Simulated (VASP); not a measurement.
Set up this calculation in VASP 6.6.1, as the native input.

```
Task                   : single point
Functional             : LDA
Potentials or basis    : VASP PAW LDA potentials, release 64 (Nb_pv, K_sv, O)
Cutoff                 : 520 eV
k mesh                 : 7 × 7 × 7
Occupations            : gaussian, width 0.05 eV
Spin                   : no spin polarisation
Further INCAR settings : ALGO = Fast; EDIFF = 1e-07
```

The structure of KNbO3 lies in POSCAR:

```
KNbO3
4.0292
    0.999995726199      0.000000000000      0.000000000000
    0.000000000000      0.999995726199      0.000000000000
    0.000000000000      0.000000000000      0.999995726199
Nb K O
1 1 3
Direct
    0.5000000000      0.5000000000      0.5000000000
    0.0000000000      0.0000000000      0.0000000000
    0.5000000000      0.5000000000      0.0000000000
    0.5000000000      0.0000000000      0.5000000000
    0.0000000000      0.5000000000      0.5000000000
```

Measurements of this composition are mostly on another form, of space group No. 38.

The input as run:

INCAR

```
PREC     = Accurate       # precision mode
ENCUT    = 520            # plane-wave cutoff, eV
EDIFF    = 1E-7           # SCF threshold, eV
ISMEAR   = 0              # smearing method
SIGMA    = 0.05           # smearing width, eV
LREAL    = F              # projectors in reciprocal space
LASPH    = T              # aspherical terms in the spheres
NELM     = 80             # most SCF steps
ALGO     = Fast           # electronic algorithm
ISIF     = 2              # what is computed and relaxed
LWAVE    = F              # write WAVECAR
LCHARG   = T              # write CHGCAR
LELF     = T              # ELF
LVHAR    = T
```

KPOINTS

```
Automatic mesh
0
Gamma
  7 7 7
```

Potentials or basis: VASP PAW LDA potentials, release 64 (Nb_pv, K_sv, O).

The run is started by

```bash
$ cat potpaw_LDA.64/Nb_pv/POTCAR potpaw_LDA.64/K_sv/POTCAR potpaw_LDA.64/O/POTCAR > POTCAR
$ mpirun -np 1 vasp_std > vasp.out
```

Results of the run:

- Pressure: -5.6 GPa
- Band gap on the k mesh: 1.43 eV, indirect (least direct gap 1.94 eV)

Caveat: an odd mesh through Γ misses points on the zone boundary, where band edges often lie.

It took 51 s on 1 thread of AMD EPYC 9R45 (Zen 5) (shared host), peak memory 0.13 GiB.
